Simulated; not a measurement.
SrO (Fm-3m)

All numbers below come from DFT r2SCAN, scalar-relativistic, plane waves, PAW.

Settings: cutoff 500 eV, Γ-centred mesh 8×8×8 on the computed 2-atom cell, Gaussian smearing of 0.02 eV; no spin polarisation.

The structure is relaxed at this level of theory with its symmetry kept.

```
Sr O
1.0
     0.00000    2.58031    2.58031
     2.58031    0.00000    2.58031
     2.58031    2.58031    0.00000
Sr O
1 1
Direct
  0.50000 0.50000 0.50000
  0.00000 0.00000 0.00000
```

(1) Formation energy from the elements' standard states (uncorrected)?

(2) Generalised Kohn–Sham band gap?

(3) Löwdin character of the top 1 eV of the valence band?

(4) Electron masses at the edge by Cartesian direction of the standard setting (m_e; degenerate bands sorted by energy; no spin-orbit coupling)?

(5) Hole masses at the edge by Cartesian direction of the standard setting (m_e; degenerate bands sorted by energy; no spin-orbit coupling)?

(6) Bulk modulus?

(7) Its pressure derivative?

(8) Bader charges (e)?

Results:

(1) -2.979 eV/atom.

(2) 3.80 eV, indirect from Γ to X.

(3) O 2p 92 %, unprojected 5 %.

(4) x: 1.2; y: 0.40; z: 0.40.

(5) x: 4.3, 4.3, 0.34; y: 4.3, 4.3, 0.34; z: 4.3, 4.3, 0.34.

(6) 94 GPa.

(7) 4.5.

(8) Sr (1 in the cell) 1.53, O (1 in the cell) -1.53.

Cost: 9 of the runs behind this needed 2.5 to 13 s of wall time each (median 3 s), on one thread of Arm Neoverse V1 (where recorded). For example: r2SCAN single point (5 runs), 2.5 to 13 s each; r2SCAN cell relaxation, 9.8 s. This isn't a like-for-like benchmark. Some hosts were shared, so the times are rough. The program was a development build.
